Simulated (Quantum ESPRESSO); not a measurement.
Set up this calculation in Quantum ESPRESSO 7.5, as the native input.

| Quantity | Value |
| --- | --- |
| Task | relaxation of cell and atoms |
| Functional | PBEsol |
| Potentials or basis | GBRV 1.5 PBEsol |
| Cutoff | 707 eV |
| Density cutoff | 5633 eV |
| k mesh | 10 × 10 × 6 |
| Occupations | fermi-dirac, width 0.05 eV |
| Spin | no spin polarisation |
| Target pressure | 10 GPa |
| Mixing beta | 0.5 |
| Most SCF iterations | 120 |
| SCF threshold | 4e-10 Ry |
| Most ionic steps | 40 |
| Forc conv thr | 0.0004 Ry/bohr |
| Etot conv thr | 1e-05 Ry |
| Ion dynamics | bfgs |
| Cell dynamics | bfgs |
| Press conv thr | 0.3 kbar |

Crystal: TiMo.

```
CELL_PARAMETERS angstrom
1.59357 -2.36042 0.00000
1.59357 2.36042 0.00000
0.00000 0.00000 4.25072
ATOMIC_POSITIONS crystal
Mo 0.00000 0.00000 0.00000
Ti 0.50000 0.50000 0.50000
```

The cell comes from a database or a generator and needn't be the stable form of this composition.

The input as run:

pw.in

```
&CONTROL
  calculation = 'vc-relax'
  prefix = 'pwscf'
  outdir = './tmp'
  pseudo_dir = './pseudo'
  tprnfor = .true.
  tstress = .true.
  disk_io = 'low'
  nstep = 40
  forc_conv_thr = 0.0004
  etot_conv_thr = 1d-05
/
&SYSTEM
  ibrav = 0
  nat = 2
  ntyp = 2
  ecutwfc = 52
  ecutrho = 414
  nbnd = 20
  occupations = 'smearing'
  smearing = 'fd'
  degauss = 0.00367493
/
&ELECTRONS
  conv_thr = 4d-10
  electron_maxstep = 120
  mixing_beta = 0.5
/
&IONS
  ion_dynamics = 'bfgs'
/
&CELL
  cell_dynamics = 'bfgs'
  press = 100
  press_conv_thr = 0.3
/
ATOMIC_SPECIES
Mo    95.9500 mo_pbesol_v1.uspp.F.UPF
Ti    47.8670 ti_pbesol_v1.4.uspp.F.UPF
CELL_PARAMETERS bohr
   3.0114146399   -4.4605527150    0.0000000000
   3.0114146399    4.4605527150    0.0000000000
   0.0000000000    0.0000000000    8.0326994735
ATOMIC_POSITIONS bohr
Mo     0.0000000000    0.0000000000    0.0000000000
Ti     3.0114146399    0.0000000000    4.0163497367
K_POINTS automatic
10 10 6 0 0 0
```

Potentials or basis: GBRV 1.5 PBEsol.

The run is started by

```console
$ OMP_NUM_THREADS=1 mpirun -n 2 pw.x -nk 2 -in pw.in > pw.out
```

It gave:

- Relaxed volume: 14.66 Å³/atom
- Relaxed cell: a = 2.749 Å, b = 2.749 Å, c = 4.167 Å, α = 90.00°, β = 90.00°, γ = 111.44°
- Space group after relaxing (to 0.05 Å): Cmmm (No. 65)
- Energy change on relaxing (the enthalpy is what falls): +6.9 meV/atom
- Ionic steps: 7
- Pressure after relaxing: 9.9 GPa
- Band gap on the k mesh: none (metal or under the smearing width)

It took 2.7 min on 2 MPI ranks on Arm Neoverse V2, on a shared host, peak memory 0.26 GiB a rank.
